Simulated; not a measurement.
## TlAgTe: input and output of an SCF run

System: TlAgTe, a measured crystal structure (space group Pnma); the cell holds 12 atoms. Source: COD entry 1509556, which need not be the ambient phase.

Level of theory: DFT, PBE, PAW, plane waves, scalar-relativistic.

The input:

```yaml
crystal:
  lattice:
    - [8.775, 0.0, 0.0]
    - [0.0, 4.867, 0.0]
    - [0.0, 0.0, 7.763]
  atoms:
    - { symbol: Ag, position: [0.1611, 0.75, 0.5764] }
    - { symbol: Ag, position: [0.8389, 0.25, 0.4236] }
    - { symbol: Ag, position: [0.6611, 0.75, 0.9236] }
    - { symbol: Ag, position: [0.3389, 0.25, 0.0764] }
    - { symbol: Tl, position: [0.4894, 0.75, 0.3258] }
    - { symbol: Tl, position: [0.5106, 0.25, 0.6742] }
    - { symbol: Tl, position: [0.9894, 0.75, 0.1742] }
    - { symbol: Tl, position: [0.0106, 0.25, 0.8258] }
    - { symbol: Te, position: [0.8133, 0.75, 0.6075] }
    - { symbol: Te, position: [0.1867, 0.25, 0.3925] }
    - { symbol: Te, position: [0.3133, 0.75, 0.8925] }
    - { symbol: Te, position: [0.6867, 0.25, 0.1075] }
hamiltonian:
  xc: pbe
  pseudopotentials: { kind: paw }
basis:
  ecutwfc: 420
kpoints:
  mp_grid: { grid: [3, 5, 3] }
scf:
  occupations: { method: fermi_dirac, width: 0.05 }
  lower_state_search: "off"
  algorithm: density_mixing
  max_iter: 70
  mixing: { algorithm: broyden, beta: 0.5, preconditioner: kerker }
output:
  forces: true
  stress: true
```

Launched as:
```sh
dft run input.yaml --threads 2 --pin off --max-ram 5120MiB --backend cpu --events-out ev --progress --plain --runs-dir out
```

Program output, abridged:

```
Pseudopotentials: kind: paw
Pseudopotential: Ag, paw, valence charge 19, recommended cutoff 420 eV (normal), Ag.paw
Pseudopotential: Tl, paw, valence charge 13, recommended cutoff 420 eV (normal), Tl.paw
Pseudopotential: Te, paw, valence charge 16, recommended cutoff 420 eV (normal), Te.paw
Functional definition: PBE
Crystal: 12 atoms, lattice volume = 331.542 Å³
Basis set: ecut = 420 eV, 6485 PW (Γ), exchange–correlation on 120×72×108 points (8 copies of the dense FFT grid, shifted against one another)
Bands: 108, of which v1, the nominal top of the filled ones, is band 96 counted from 1 (95 counted from 0)
Symmetry: 8 space group operations
Space group: Pnma (ITA 62), of the structure as read, at distance tolerance 6.9e-5 Å
k-points: 12 of 45
Non-local potential: Ag, projectors of the file, l = 0: 3, l = 1: 2, l = 2: 2, l = 3: 1
Non-local potential: Tl, projectors of the file, l = 0: 2, l = 1: 2, l = 2: 2, l = 3: 1
Non-local potential: Te, projectors of the file, l = 0: 2, l = 1: 2, l = 2: 2, l = 3: 2
Initial density: superposition of atomic densities (neutral atoms: chi_scale 0, normalization atom), corrected by the library's trained network
Initial wavefunctions: pseudopotential atomic-orbital guess
Functional: x = pbe(κ = 0.804, μ = 0.2195149727645171), c = pbe(β = 0.06672455060314922)
SCF iter   1: F=—  HF=-104061.080993 eV  |F-HF|=—  |Δ(HF+E_count)|=         —  Δρ=1.65e-3  dr2=2.16e-2  ethr=1.77e-3  ⟨swp⟩=6.1  Hψ=4735  notcnv=0
SCF iter   2: F=—  HF=-104061.080811 eV  |F-HF|=—  |Δ(HF+E_count)|=   1.81e-4  Δρ=1.08e-3  dr2=9.97e-3  ethr=1.12e-5  ⟨swp⟩=2.4  Hψ=2274  notcnv=0  defer=9  κ⁻¹=1.0e0(r=1)
SCF iter   3: F=—  HF=-104061.078918 eV  |F-HF|=—  |Δ(HF+E_count)|=   1.89e-3  Δρ=2.94e-4  dr2=9.03e-4  ethr=5.19e-6  ⟨swp⟩=2.0  Hψ=1805  notcnv=0  defer=9  κ⁻¹=1.4e-1(r=2)
SCF iter   4: F=—  HF=-104061.078803 eV  |F-HF|=—  |Δ(HF+E_count)|=   1.15e-4  Δρ=2.09e-4  dr2=2.65e-4  ethr=4.70e-7  ⟨swp⟩=2.0  Hψ=1801  notcnv=0  defer=9  κ⁻¹=3.5e-3(r=3)
SCF iter   5: F=—  HF=-104061.078843 eV  |F-HF|=—  |Δ(HF+E_count)|=   3.98e-5  Δρ=1.09e-4  dr2=5.00e-5  ethr=1.38e-7  ⟨swp⟩=2.0  Hψ=2219  notcnv=0  defer=9  κ⁻¹=4.8e-4(r=4)
SCF iter   6: F=—  HF=-104061.078875 eV  |F-HF|=—  |Δ(HF+E_count)|=   3.24e-5  Δρ=4.92e-5  dr2=8.82e-6  ethr=2.60e-8  ⟨swp⟩=2.0  Hψ=2218  notcnv=0  defer=9  κ⁻¹=4.2e-4(r=5)
SCF iter   7: F=—  HF=-104061.078875 eV  |F-HF|=—  |Δ(HF+E_count)|=   3.09e-7  Δρ=3.21e-5  dr2=2.46e-6  ethr=4.59e-9  ⟨swp⟩=2.0  Hψ=2218  notcnv=0  defer=9  κ⁻¹=7.2e-5(r=6)
SCF iter   8: F=—  HF=-104061.078876 eV  |F-HF|=—  |Δ(HF+E_count)|=   1.01e-6  Δρ=8.50e-6  dr2=2.23e-7  ethr=1.28e-9  ⟨swp⟩=2.0  Hψ=1978  notcnv=0  defer=9  κ⁻¹=3.9e-6(r=7)
SCF iter   9: F=-104061.078876 eV  HF=-104061.078876 eV  |F-HF|=1.85e-8  |Δ(HF+E_count)|=   7.08e-8  Δρ=3.64e-6  dr2=8.03e-8  ethr=5.21e-11  ⟨swp⟩=4.0  Hψ=4368  notcnv=0
SCF 1 converged in 9 iterations: F = -104061.078876 eV  dr2 = 8.03e-8
  greatest PAW one-centre occupation: 1.000 electrons in one spin orbital (limit 2), on the Ag atom at site 3 (counted from 0), in its partial waves of l = 0
SCF converged after 9 iterations
Stability not checked: this state was not tested for a lower state beside it, because the mixer in use, unlike msr1, does not test its closes by its own steps (another_mixer; see scf.mixing.algorithm and scf.lower_state_search)
Free energy (F): -104061.078876 eV
Harris-Foulkes:  -104061.078876 eV  (|F-HF|=1.85e-8)
Internal energy: -104061.078644 eV  (E = F + TS)
E sigma→0 (E₀):  -104061.078760 eV
Entropy (-TS):   -0.000232 eV (-0.019 meV/atom)
Fermi energy:    10.685771 eV
--- Per-component energies (eV) ---
  E_band       = -2312.945688
  E_kinetic    = 4164.260055
  E_local      = -21001.279383  (includes V_loc(G=0)·N_el)
  E_nonlocal   = 354.303929
  E_hartree    = 10175.408408
  E_xc         = -2160.443313
  E_vxc        = -1924.829858  (∫ρ·V_xc dr)
  E_paw        = -74913.714582  (= ΣΔE_a)
  E_vpaw       = -4256.219001  (= ΣTr[D̂ρ^β])
  E_aug_tail   = 0.000675  (compensation charges beyond the density's cutoff)
  E_ewald      = -20679.614433
  E_smearing   = -0.000232  (= −TS)
  E_closure    = -0.000000  (closes the sum)
  Σ components = -104061.078876   (vs F -104061.078876, Δ=0.00e0)
--- Forces (eV/Å), atoms counted from 1 ---
  atom   1  Ag     0.00606824     0.00000000     0.03869702
  atom   2  Ag    -0.00606824     0.00000000    -0.03869702
  atom   3  Ag     0.00606824     0.00000000    -0.03869702
  atom   4  Ag    -0.00606824     0.00000000     0.03869702
  atom   5  Tl    -0.02436246     0.00000000    -0.00746824
  atom   6  Tl     0.02436246    -0.00000000     0.00746824
  atom   7  Tl    -0.02436246     0.00000000     0.00746824
  atom   8  Tl     0.02436246    -0.00000000    -0.00746824
  atom   9  Te     0.04475840     0.00000000    -0.04404102
  atom  10  Te    -0.04475840     0.00000000     0.04404102
  atom  11  Te     0.04475840     0.00000000     0.04404102
  atom  12  Te    -0.04475840     0.00000000    -0.04404102
  max |Σ_I F_I| component: 6.94e-18 eV/Å
--- Stress (GPa, compression-positive) ---
        1.656102       0.000000       0.000000
        0.000000       2.274814       0.000000
        0.000000       0.000000       2.299598
  P = ⅓ Tr σ = 2.0768 GPa (20.768 kbar)
```

Gaps of semilocal functionals run low against measured ones.

The run took 16 s on 2 threads of Arm Neoverse V1 (shared host), peak memory 0.88 GiB.
